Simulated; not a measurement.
# ⁸⁷Sr nuclear quadrupole resonance in NaSr4B3N6

Cell: a structure deposited in the COD, ions relaxed with PBE at fixed cell.

Space group Im-3m (No. 229); a = 7.5680 Å.

```
site  Wyckoff  site symmetry       x       y       z
  Na       2a           m-3m  0.0000  0.0000  0.0000
  Sr       8c           .-3m  0.2500  0.2500  0.2500
   B       6b         4/mm.m  0.5000  0.0000  0.0000
   N      12e           4m.m  0.3220  0.0000  0.0000
```

One atom of each set is listed; the run and its k-mesh use a cell of 14 atoms with edges of 6.55, 6.55, 6.55 Å.

All values are calculated (DFT, PBE, plane waves and PAW, scalar-relativistic, 420 eV cutoff, Γ-centred 5×5×5 k-points, Fermi–Dirac smearing 0.02 eV), not measured.

⁸⁷Sr: I = 9/2, Q = 305.0 mb (year-2017 value). Static lattice, zero field.

Task: The simulated lines lie at 2.02, 4.04, 6.06, 8.08 MHz. What are |C_Q|, η and |V_zz| at Sr?

Result: For I = 9/2 and η = 0 the lines are |C_Q|/24 times 1, 2, 3 and 4; η shifts the lowest up most. Here |C_Q| = 48.5 MHz, η = 0.00 and |V_zz| = 6.58 × 10²¹ V/m². The calculation gives V_zz negative; the lines don't show the sign. The site has 6 N at 2.73 Å.

An axis of threefold or higher order runs through Sr, so V_zz lies along it and η is zero.

Without spin–orbit coupling (the program notes it for Sr) the gradients can shift by some per cent, and by up to a factor of two, as the program warns.

Time and hardware: a run of the calculation behind this (14 atoms in its input) took 30 s (wall time) on one thread of Arm Neoverse V2. Command: `dft run input.yaml --threads 1 --pin off --max-ram 2560MiB --backend cpu --events-out ev --progress --plain --runs-dir out`. The host was shared with other jobs. The program was a development build.
